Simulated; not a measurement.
Runs of the program on NaI. Symmetry: Fm-3m, No. 225, cubic system. The conventional cell has a = 6.473 Å, b = 6.473 Å, c = 6.473 Å, α = 90.00°, β = 90.00°, γ = 90.00°. Around I (site symmetry m-3m) lie 6 Na at 3.24 Å. Na (site symmetry m-3m) is surrounded by 6 I at 3.24 Å.

```tsv
task	level	cell	cutoff (eV)	gap on the mesh (eV)	pressure (GPa)	V0 of scaled cells (Å³/atom)	B0 (GPa)
single point	PBE	as given	133	3.64	0.4	-	-
single point	PBE	atoms moved at random, drawn with an rms of 0.05 Å	139	3.64	0.4	-	-
equation of state	PBEsol	as given	-	-	-	32.83	17
equation of state	r2SCAN	as given	-	-	-	(a)	17
```

Alike in all rows: potentials or basis all-electron LAPW, scalar-relativistic; no spin polarisation; k mesh 7 × 7 × 7; smearing fermi-dirac 0.05 eV; basis error allowed 0.001 eV/atom.

**Question.** Estimate the missing entries.

**Answer.** (a) 33.69.

Caveats: spin-orbit coupling is left out, which moves the levels of the heavy elements (some runs).

A k mesh can miss the band edges, and the runs leave out spin-orbit coupling on I.

Cost: 4 timed runs behind this (inputs of 2 atoms) took 3.5 to 28 s of wall time each, on one thread of Arm Neoverse V2 or Intel Xeon 6975P-C (Granite Rapids). The hosts were shared with other jobs. The program was a development build.
